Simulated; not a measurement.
Method: DFT PBEsol, scalar-relativistic, plane waves, PAW.

Plane waves to 420 eV, a k mesh through Γ of 9×9×6 on the computed 4-atom cell and Gaussian smearing (0.02 eV); no spin polarisation.

```
Zn O
1.0
     3.24940    0.00000    0.00000
    -1.62470    2.81406    0.00000
     0.00000    0.00000    5.20380
Zn O
2 2
Direct
  0.33333 0.66667 0.00000
  0.66667 0.33333 0.50000
  0.33333 0.66667 0.41093
  0.66667 0.33333 0.88210
```

(1) Is this geometry at equilibrium? Which atom feels the largest force?

(2) Give all forces and the stress.

## Answers

(1) It isn't. Atom 3 (O) feels (0.00, 0.00, -1.20) eV/Å, 1.205 eV/Å in size.

(2)
| atom | Fx | Fy | Fz |
| --- | --- | --- | --- |
| Zn1 | 0.000 | 0.000 | 0.336 |
| Zn2 | 0.000 | 0.000 | 0.201 |
| O3 | 0.000 | 0.000 | -1.205 |
| O4 | 0.000 | 0.000 | 0.668 |
Stress (GPa, compression positive):
```
 0.65  0.00  0.00
 0.00  0.65  0.00
 0.00  0.00 -3.35
```

The PBEsol single point behind this (4 atoms in its input) took 18 s of wall time on one thread (processor not recorded). The program was a development build.
